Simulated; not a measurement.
The system is GdAg.

```
Gd Ag
1.0
     3.65300    0.00000    0.00000
     0.00000    3.65300    0.00000
     0.00000    0.00000    3.65300
Gd Ag
1 1
Direct
  0.50000 0.50000 0.50000
  0.00000 0.00000 0.00000
```

Base run:

| Quantity | Value |
| --- | --- |
| Program | unnamed code |
| Functional | PBEsol |
| Potentials or basis | built-in PAW |
| Cutoff | 420 eV (not typed: the program's choice for these potentials) |
| k mesh | 7 × 7 × 7 |
| Occupations | fermi-dirac, width 0.05 eV |
| Spin | no spin polarisation |

Its results: band gap on the k mesh none (metal or under the smearing width); pressure -2.5 GPa.

Problem. The run is repeated on the same cell with these changes: spin from no spin polarisation to collinear spin, random start. What comes out?

Solution. Band gap on the k mesh none (metal or under the smearing width); pressure -2.1 GPa; net moment -7.29 μB per cell; site moments Gd -7.03; Ag -0.04 μB.

Caveats: without U or exact exchange the f levels are misplaced, which can close gaps and shift moments and volumes; the PAW data sets come from PBE, with cores solved anew for the run's functional, which leaves a small shift of forces and pressure; spin-orbit coupling is left out, which moves the levels of the heavy elements (some runs).

Run times: of two timed runs behind this (PBEsol single point; inputs of 2 atoms), the shorter needed 1 s of wall time and the longer 3.1 s, on 2 threads of Arm Neoverse V2. Launch command: `dft run input.yaml --threads 2 --pin off --max-ram 5632MiB --backend cpu --events-out ev --progress --plain --runs-dir out`. The hosts were shared, so the times are rough. The program was a development build.
